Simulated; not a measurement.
## Sb as a substitutional atom in several crystals

Calculated with a plane-wave PAW code (scalar-relativistic, PAW set soft_2), not measured. Atoms are relaxed in small periodic supercells at the host's cell. Formation energies are those of the neutral defect, with atoms from and to the elements' standard states and no corrections; they are left out where an element with a U changes, an open 4f shell is known to end too high at times, atoms moved far or the cell holds a carrier in a band. Levels (charge-transition levels between lowest states, in eV over the host's valence band top) are given only between neighbouring charges that were both run, relaxed alike and hold no carrier in the host's bands; gaps are mostly too small at this level of theory, and levels shift with them. Distances are those to the atoms of the nearest element, out to 1.25 times the shortest (mean and range); atoms of other elements can lie among them. They are left out where the atom moved off its site or the cell is too small to hold the shell. Moments under 0.05 μB aren't shown.

| host | gap of the host (eV) | method | host atoms | formation energy (eV) | moment on the added atom (μB) | nearest element, host → defect (Å) | levels (eV) | notes |
| --- | --- | --- | --- | --- | --- | --- | --- | --- |
| SiO2 (group 122), on Si | 5.8 | PBEsol | 24 | 6.79 | 0.11 | 4 O: 1.62 → 1.99 | – | – |
| SiO2 (group 122), on Si | 5.7 | PBE | 24 | 6.65 | 0.11 | 4 O: 1.63 → 2.00 | – | – |
| HfSiO4 (group 141), on Hf | 5.4 | PBEsol | 36 | 8.04 | 0.10 | 8 O: 2.18 (2.11 to 2.25) → 2.23 (2.14 to 2.32) | (+1/0) 1.48 | a |
| HfSiO4 (group 141), on Hf | 5.3 | PBE | 36 | 8.07 | 0.10 | 8 O: 2.21 (2.14 to 2.28) → 2.26 (2.17 to 2.34) | (+1/0) 1.25 | a |
| ZrSiO4 (group 141), on Zr | 4.7 | PBEsol | 36 | 7.89 | 0.10 | 8 O: 2.20 (2.13 to 2.26) → 2.24 (2.15 to 2.32) | (+1/0) 1.41 | a |
| ZrSiO4 (group 141), on Zr | 4.6 | PBE | 36 | 7.92 | 0.10 | 8 O: 2.22 (2.15 to 2.28) → 2.26 (2.18 to 2.34) | (+1/0) 1.19 | a |
| TiO2 (group 141), on Ti | 2.1 | PBE | 30 | – | – | 6 O: 1.96 (1.95 to 2.00) → 2.00 (1.99 to 2.02) | – | b |
| TiO2 (group 141), on Ti | 2.1 | PBEsol | 30 | – | – | 6 O: 1.95 (1.93 to 1.98) → 1.98 (1.96 to 2.00) | – | b |

Notes: a, the neutral cell has a partly filled level in the gap; b, the neutral cell holds a carrier in a band of the host.

Among the PBEsol rows the formation energy rises in the order SiO2 (group 122), on Si (6.79), ZrSiO4 (group 141), on Zr (7.89), HfSiO4 (group 141), on Hf (8.04).

Caveats: atoms kept the symmetry of the start, so a distorted state could lie lower; small cells.

Timing: 49 of the runs behind this took 1 s to 1.8 min of wall time each (median 15 s), on 8 threads of various Arm Neoverse processors. Of these: PBE single point (4 runs, 24 to 36 atoms), 1.4 to 3.6 s each; PBEsol single point (4 runs, 24 to 36 atoms), 1 to 7.7 s each; PBEsol cell relaxation (4 runs, 6 to 12 atoms), 8.5 to 26 s each; PBE relaxation (8 runs, 24 to 36 atoms), 7.9 to 69 s each; PBE phonon run (4 runs), 30 to 79 s each; PBEsol phonon run (4 runs), 34 s to 1.8 min each. Launch command: `dft run input.yaml --threads 8 --pin off --max-ram 16384MiB --backend cpu --events-out ev --progress --plain --runs-dir out`. Each time covers all that its run computed. The machines were shared, so the times are rough. The program was a development build.
